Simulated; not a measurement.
TaRu (P4/mmm); total moment held at 0.7 μB.

```
Ta Ru
1.0
     3.05300    0.00000    0.00000
     0.00000    3.05300    0.00000
     0.00000    0.00000    3.38900
Ta Ru
1 1
Direct
  0.50000 0.50000 0.50000
  0.00000 0.00000 0.00000
```

Geometry: a structure as deposited in COD; nothing is relaxed.

Settings: PBE, 11×11×10 k mesh, Fermi–Dirac smearing of 0.1 eV. PAW means the program on its default frozen-core files. Site moments are integrated in spheres about the atoms. Start moments (μB): Ta1 0.35, Ru2 0.35.

Iteration by iteration:

```
iteration  Harris–Foulkes energy less the last (meV)  density residual (eV)  M (μB)  ∫|m| (μB)
        1                                   -895.976                5.0e+00  0.7000     0.7000
        2                                   -216.661                7.5e-01  0.7000     0.7000
        3                                    -61.021                5.6e-01  0.7000     0.7000
        4                                      5.451                1.8e-02  0.7000     0.7000
        5                                     -0.017                1.3e-03  0.7000     0.7000
        6                                      0.026                3.0e-05  0.7000     0.7000
        7                                      0.002                2.4e-06  0.7000     0.7000
        8                                      0.000                9.9e-07  0.7000     0.7000
        9                                      0.000                6.9e-08  0.7000     0.7000
       10                                      0.000                5.5e-10  0.7000     0.7000
```

Site moments (μB): Ta1 0.23, Ru2 0.33. Cell moment 0.70 μB.

The runs typed with the search for lower states off end where their start leads. Spin–orbit coupling is left out although heavy atoms are present. None of this fixes the real material's magnetic order: only patterns that fit the cell were computed, at zero temperature, with a functional that can overstate moments.

The run behind this (2 atoms in its input) took 11 s (wall time) on one thread of Arm Neoverse V1, with a peak memory of 0.39 GiB. Launch command: `dft run input.yaml --threads 1 --pin off --max-ram 3072MiB --backend cpu --events-out ev --progress --plain --runs-dir out`. The host was shared, so the time is rough. The program was a development build.
